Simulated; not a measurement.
# Y2Mn2O7: a series of runs

Runs on Y2Mn2O7, each read by itself: gap and moments.

Method: DFT at more than one level, as each input shows.

4 further runs of the same task are left out: 1 that didn't finish, 3 set aside as unsound or not needed.

### 1 The system as given

The structure is cubic, space group Fd-3m (No. 227). Conventional cell: a = 9.901 Å, b = 9.901 Å, c = 9.901 Å, α = 90.00°, β = 90.00°, γ = 90.00°. Around Y (site symmetry -3m) lie 8 O at 2.14 to 2.44 Å. Mn (site symmetry -3m) is surrounded by 6 O at 1.91 Å. O (site symmetry -43m) has 4 Y at 2.14 Å as nearest neighbours. Around O (site symmetry 2mm) lie 2 Mn at 1.91 Å and 2 Y at 2.44 Å.

As a file:

```
Y Mn O
1.0
     0.00000    4.95065    4.95065
     4.95065    0.00000    4.95065
     4.95065    4.95065    0.00000
Y Mn O
4 4 14
Direct
  0.62500 0.62500 0.62500
  0.12500 0.62500 0.62500
  0.62500 0.62500 0.12500
  0.62500 0.12500 0.62500
  0.12500 0.12500 0.12500
  0.62500 0.12500 0.12500
  0.12500 0.12500 0.62500
  0.12500 0.62500 0.12500
  0.50000 0.50000 0.50000
  0.75000 0.75000 0.75000
  0.79741 0.79741 0.20259
  0.04741 0.04741 0.45259
  0.20259 0.79741 0.20259
  0.20259 0.79741 0.79741
  0.79741 0.20259 0.20259
  0.79741 0.20259 0.79741
  0.20259 0.20259 0.79741
  0.45259 0.04741 0.04741
  0.04741 0.45259 0.45259
  0.45259 0.45259 0.04741
  0.45259 0.04741 0.45259
  0.04741 0.45259 0.04741
```

### 2 A run

Input file input.yaml:

```yaml
crystal:
  lattice:
    - [0.0, 4.9506496101, 4.9506496101]
    - [4.9506496101, 0.0, 4.9506496101]
    - [4.9506496101, 4.9506496101, 0.0]
  atoms:
    - { symbol: "Y", position: [0.625, 0.625, 0.625] }
    - { symbol: "Y", position: [0.125, 0.625, 0.625] }
    - { symbol: "Y", position: [0.625, 0.625, 0.125] }
    - { symbol: "Y", position: [0.625, 0.125, 0.625] }
    - { symbol: Mn, position: [0.125, 0.125, 0.125], spin: 3.0 }
    - { symbol: Mn, position: [0.625, 0.125, 0.125], spin: 3.0 }
    - { symbol: Mn, position: [0.125, 0.125, 0.625], spin: 3.0 }
    - { symbol: Mn, position: [0.125, 0.625, 0.125], spin: 3.0 }
    - { symbol: O, position: [0.5, 0.5, 0.5] }
    - { symbol: O, position: [0.75, 0.75, 0.75] }
    - { symbol: O, position: [0.7974122, 0.7974122, 0.2025878] }
    - { symbol: O, position: [0.0474122, 0.0474122, 0.4525878] }
    - { symbol: O, position: [0.2025878, 0.7974122, 0.2025878] }
    - { symbol: O, position: [0.2025878, 0.7974122, 0.7974122] }
    - { symbol: O, position: [0.7974122, 0.2025878, 0.2025878] }
    - { symbol: O, position: [0.7974122, 0.2025878, 0.7974122] }
    - { symbol: O, position: [0.2025878, 0.2025878, 0.7974122] }
    - { symbol: O, position: [0.4525878, 0.0474122, 0.0474122] }
    - { symbol: O, position: [0.0474122, 0.4525878, 0.4525878] }
    - { symbol: O, position: [0.4525878, 0.4525878, 0.0474122] }
    - { symbol: O, position: [0.4525878, 0.0474122, 0.4525878] }
    - { symbol: O, position: [0.0474122, 0.4525878, 0.0474122] }
magnetization:
  spin_polarized: true
kpoints:
  mp_grid: { grid: [4, 4, 4] }
scf:
  occupations: { method: fermi_dirac, width: 0.02 }
hamiltonian:
  xc: pbe
  pseudopotentials: { kind: paw }
output:
  forces: true
  stress: true
  populations: true
  efg:
    quadrupole_moments_barn: { Mn: 0.33, O: -0.02558 }
    contact_densities: true
```

The run is started by

```bash
$ dft run input.yaml --threads 1 --pin off --max-ram 3072MiB --backend cpu --events-out ev --progress --plain --runs-dir out
```

What it wrote (excerpt; [...] marks lines left out):

```text
Warning: RAYON_NUM_THREADS=1 ignored (pool sized by the plan → 1); use --threads N
Y: output.efg is read without spin–orbit coupling, which moves field gradients at and beside such atoms by some per cent and up to a factor of two; PAW files take it under magnetization.noncollinear and magnetization.spin_orbit
[...]
Pseudopotentials: kind: paw
Pseudopotential: Y, paw, valence charge 11, recommended cutoff 420 eV (normal), Y.paw
Pseudopotential: Mn, paw, valence charge 15, recommended cutoff 420 eV (normal), Mn.paw
Pseudopotential: O, paw, valence charge 6, recommended cutoff 420 eV (normal), O.paw
Functional definition: PBE
[...]
Crystal: 22 atoms, lattice volume = 242.670 Å³
Basis set: ecut = 420 eV, 4693 PW (Γ), exchange–correlation on 96×96×96 points (8 copies of the dense FFT grid, shifted against one another)
Bands: 122, of which v1, the nominal top of the filled ones, is band 94 counted from 1 (93 counted from 0)
Symmetry: 48 space group operations
Space group: Fd-3m (ITA 227), of the structure as read, at distance tolerance 6.2e-5 Å
Magnetic group: BNS 227.128 (UNI 1630), of the structure as read, at distance tolerance 6.2e-5 Å
k-points: 8 of 64
[...]
Starting moments: Σ|m| = 12 μB on 4 of 22 sites
[...]
SCF iter   1: F=—  HF=-38958.291187 eV  |F-HF|=—  |Δ(HF+E_count)|=         —  Δρ=5.13e-2 (↑5.13e-2 ↓2.94e-2)  dr2=9.68e0  dr2_m=1.56e0  M=12.000 μB ∫|m|=12.812 μB  β_m=0.30  ethr=3.10e-3  ⟨swp⟩=5.7  Hψ=6151  notcnv=0  defer=61
[...]
WARN: an SCF from antiferromagnetic starting moments (0.00, 0.00, 0.00, 0.00, -3.00, -3.00, 3.00, 3.00, 0.00, 0.00, 0.00, 0.00, 0.00, 0.00, 0.00, 0.00, 0.00, 0.00, 0.00, 0.00, 0.00, 0.00 Bohr magnetons, atom by atom) was not made, by what the run has read of turns of its moments that [...]
            electrostatic potential = -626.524520 V   contact ρ = 2157.374788 e/Å³   contact ρ_s (e/Å³): all electrons +0.058753, valence +0.110356
[...]
            electrostatic potential = -626.524520 V   contact ρ = 2157.374788 e/Å³   contact ρ_s (e/Å³): all electrons +0.058753, valence +0.110356
[...]
            electrostatic potential = -626.524520 V   contact ρ = 2157.374788 e/Å³   contact ρ_s (e/Å³): all electrons +0.058753, valence +0.110356
[...]
            electrostatic potential = -626.524520 V   contact ρ = 2157.374788 e/Å³   contact ρ_s (e/Å³): all electrons +0.058753, valence +0.110356
[...]
            electrostatic potential = -626.524520 V   contact ρ = 2157.374788 e/Å³   contact ρ_s (e/Å³): all electrons +0.058753, valence +0.110356
[...]
            electrostatic potential = -626.524520 V   contact ρ = 2157.374788 e/Å³   contact ρ_s (e/Å³): all electrons +0.058753, valence +0.110356
--- Band table (eV; the first three rows and the last of 16) ---
[...]
--- Löwdin populations: 22 sites ---
  site symbol       q [e]    m [muB]
     0      Y      9.8749     0.0349
     1      Y      9.8749     0.0349
     2      Y      9.8749     0.0349
     3      Y      9.8749     0.0349
     4     Mn     13.6075     2.7752
     5     Mn     13.6075     2.7752
     6     Mn     13.6075     2.7752
     7     Mn     13.6075     2.7752
     8      O      6.6219    -0.0016
     9      O      6.6219    -0.0016
    10      O      6.6800     0.0564
    11      O      6.6800     0.0564
    12      O      6.6800     0.0564
    13      O      6.6800     0.0564
    14      O      6.6800     0.0564
    15      O      6.6800     0.0564
    16      O      6.6800     0.0564
    17      O      6.6800     0.0564
    18      O      6.6800     0.0564
    19      O      6.6800     0.0564
    20      O      6.6800     0.0564
    21      O      6.6800     0.0564
  spilling = 0.003545 (of n_electrons = 188.000000)
```

Caution: the run may have ended on a state that is not the lowest.

Run time: 62 s. Hardware: 1 thread of Intel Xeon Platinum 8259CL at 2.50GHz (Skylake/Cascade Lake), shared host; peak memory 0.98 GiB.

### 3 Hubbard U on the d shell, antiparallel start moments

Edit input.yaml of step 2 so:

```diff
@@ -11,5 +11,5 @@
     - { symbol: Mn, position: [0.125, 0.125, 0.125], spin: 3.0 }
-    - { symbol: Mn, position: [0.625, 0.125, 0.125], spin: 3.0 }
+    - { symbol: Mn, position: [0.625, 0.125, 0.125], spin: -3.0 }
     - { symbol: Mn, position: [0.125, 0.125, 0.625], spin: 3.0 }
-    - { symbol: Mn, position: [0.125, 0.625, 0.125], spin: 3.0 }
+    - { symbol: Mn, position: [0.125, 0.625, 0.125], spin: -3.0 }
     - { symbol: O, position: [0.5, 0.5, 0.5] }
@@ -37,2 +37,3 @@
   pseudopotentials: { kind: paw }
+  hubbard: [{ species: Mn, l: d, u_eff: 2.9 }]
 output:
```

The run is started by

```bash
$ dft run input.yaml --threads 1 --pin off --max-ram 3072MiB --backend cpu --events-out ev --progress --plain --runs-dir out
```

What it wrote (excerpt; [...] marks lines left out):

```text
Warning: RAYON_NUM_THREADS=1 ignored (pool sized by the plan → 1); use --threads N
Y: projections on atomic orbitals take those of the free atom [Ar 3d10] 4s2 4p6 4d1 5s2, of charge +0.00 (hamiltonian.pseudopotentials.projection_atoms); the dataset's partial waves leave at most 3.7e-6 of an orbital's norm unspanned inside its sphere
Mn: projections on atomic orbitals take those of the free atom [Ne] 3s2 3p6 3d5 4s2, of charge +0.00 (hamiltonian.pseudopotentials.projection_atoms); the dataset's partial waves leave at most 9.0e-7 of an orbital's norm unspanned inside its sphere
O: projections on atomic orbitals take those of the free atom [He] 2s2 2p4, of charge +0.00 (hamiltonian.pseudopotentials.projection_atoms); the dataset's partial waves leave at most 1.9e-8 of an orbital's norm unspanned inside its sphere
Y: output.efg is read without spin–orbit coupling, which moves field gradients at and beside such atoms by some per cent and up to a factor of two; PAW files take it under magnetization.noncollinear and magnetization.spin_orbit
[...]
WARN: an SCF from ferromagnetic starting moments (0.00, 0.00, 0.00, 0.00, -3.00, -3.00, -3.00, -3.00, 0.00, 0.00, 0.00, 0.00, 0.00, 0.00, 0.00, 0.00, 0.00, 0.00, 0.00, 0.00, 0.00, 0.00 Bohr magnetons, atom by atom) was not made, by what the run has read of turns of its moments that order [...]
            electrostatic potential = -626.612886 V   contact ρ = 2157.240782 e/Å³   contact ρ_s (e/Å³): all electrons +0.000001, valence +0.000001
--- Band table (eV; the first three rows and the last of 36) ---
[...]
Occupation matrices written to <dir>
--- Löwdin populations: 22 sites ---
  site symbol       q [e]    m [muB]
     0      Y      9.8779    -0.0103
     1      Y      9.8779     0.0103
     2      Y      9.8779    -0.0103
     3      Y      9.8779     0.0103
     4     Mn     13.5406     2.9707
     5     Mn     13.5405    -2.9707
     6     Mn     13.5406     2.9707
     7     Mn     13.5405    -2.9707
     8      O      6.6229    -0.0000
     9      O      6.6229    -0.0000
    10      O      6.6989     0.0148
    11      O      6.6989    -0.0148
    12      O      6.6999     0.0000
    13      O      6.6999     0.0000
    14      O      6.6999     0.0000
    15      O      6.6999     0.0000
    16      O      6.6989    -0.0148
    17      O      6.6999     0.0000
    18      O      6.6999     0.0000
    19      O      6.6989     0.0148
    20      O      6.6999     0.0000
    21      O      6.6999     0.0000
  spilling = 0.003647 (of n_electrons = 188.000000)
```

Caution: the run may have ended on a state that is not the lowest.

Wall time 4.8 min (1 thread of Intel Xeon Platinum 8259CL at 2.50GHz (Skylake/Cascade Lake), shared host); peak memory 1.4 GiB.

### 4 Results

| step | level | volume (Å³/atom) | pressure (GPa) | gap on the mesh (eV) | largest spin moment (μB) | time |
| --- | --- | --- | --- | --- | --- | --- |
| 2 | DFT, PBE | 11.030 | 4.0 | 1.26 | 2.47 | 62 s |
| 3 | DFT, PBE+U | 11.030 | 5.5 | 1.51 | 2.62 | 4.8 min |

Each row holds for the state that its run reached, which need not be the ground state, so the rows aren't joined into a trend here.
